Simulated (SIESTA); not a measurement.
Set up this calculation in SIESTA 5.4.2, as the native input.

- Task: single point
- Functional: PBEsol
- Potentials or basis: PseudoDojo 0.4 standard (PBEsol files)
- Basis: DZP (energy shift 0.003 Ry; two zetas on semicore shells)
- Grid cutoff: 800 Ry
- Energy shift: 0.003 Ry
- k mesh: 7 × 7 × 7
- Occupations: fermi-dirac, width 0.05 eV
- Spin: no spin polarisation

The system is CuO.

```
Cu O
1.0
     4.16094    0.00000    0.00000
     0.00000    4.16094    0.00000
     0.00000    0.00000    3.88764
Cu O
3 3
Direct
  0.50000 0.00000 0.50000
  0.00000 0.50000 0.50000
  0.00000 0.00000 0.00000
  0.00000 0.00000 0.50000
  0.50000 0.00000 0.00000
  0.00000 0.50000 0.00000
```

Measurements of this composition are mostly on another form, of space group No. 15.

The input as run:

CuO.fdf

```
SystemName                      CuO
SystemLabel                     CuO
NumberOfSpecies                 2
NumberOfAtoms                   6
%block ChemicalSpeciesLabel
  1  29 Cu
  2   8 O
%endblock ChemicalSpeciesLabel

LatticeConstant                 1.0 Ang
%block LatticeVectors
     4.1609370000     0.0000000000     0.0000000000
     0.0000000000     4.1609370000     0.0000000000
     0.0000000000     0.0000000000     3.8876430000
%endblock LatticeVectors
AtomicCoordinatesFormat         Fractional
%block AtomicCoordinatesAndAtomicSpecies
     0.5000000000     0.0000000000     0.5000000000  1  Cu
     0.0000000000     0.5000000000     0.5000000000  1  Cu
     0.0000000000     0.0000000000     0.0000000000  1  Cu
     0.0000000000     0.0000000000     0.5000000000  2  O
     0.5000000000     0.0000000000     0.0000000000  2  O
     0.0000000000     0.5000000000     0.0000000000  2  O
%endblock AtomicCoordinatesAndAtomicSpecies

%block kgrid.MonkhorstPack
    7   0   0  0.0
    0   7   0  0.0
    0   0   7  0.0
%endblock kgrid.MonkhorstPack
XC.Functional                   GGA
XC.Authors                      PBEsol
PAO.BasisSize                   DZP
PAO.EnergyShift                 0.003 Ry
Mesh.Cutoff                     800 Ry
OccupationFunction              FD
ElectronicTemperature           0.05 eV
MaxSCFIterations                120
SCF.MustConverge                false
SCF.Mixer.Method                Pulay
SCF.Mixer.Weight                0.25
SCF.Mixer.History               8
SCF.DM.Tolerance                5.0e-05
SCF.H.Tolerance                 1.0e-03 eV
WriteForces                     true
Charge.Mulliken                 end
Charge.Hirshfeld                end
Charge.Voronoi                  end
SaveRho                         true
SaveElectrostaticPotential      true
%block PAO.Basis
  Cu 5
  n=3 0 2
    2.374 0.000
  n=4 0 2
    7.224 0.000
  n=3 1 2
    2.662 0.000
  n=4 1 1
    7.224
  n=3 2 2
    4.908 0.000
%endblock PAO.Basis
```

Potentials or basis: PseudoDojo 0.4 standard (PBEsol files), DZP (energy shift 0.003 Ry; two zetas on semicore shells).

Run with:

```console
$ siesta < CuO.fdf > CuO.out 2>&1
```

Results of the run:

- Pressure: -3.6 GPa
- Band gap on the k mesh: none (metal or under the smearing width)
- Hirshfeld charges: Cu +0.38, +0.45; O -0.36, -0.43 e
- Voronoi charges: Cu +0.48, +0.58; O -0.46, -0.54 e

Caveat: Mulliken charges of long-ranged orbitals can have an unphysical sign; short orbitals over semicore shells can move pressures by several GPa; the basis of atomic orbitals isn't converged, which shifts pressures, moduli and gaps; an odd number of electrons without spin polarisation forces a metal; a magnetic or distorted state may lie lower; the run has no spin polarisation; semilocal functionals often make such compounds metallic where correlation or magnetic order opens a gap, which also shifts bond lengths.

Wall time 97 s on 1 thread of AMD EPYC 7R43 64-Core Processor (Zen 3), on a shared host, peak memory 0.42 GiB.
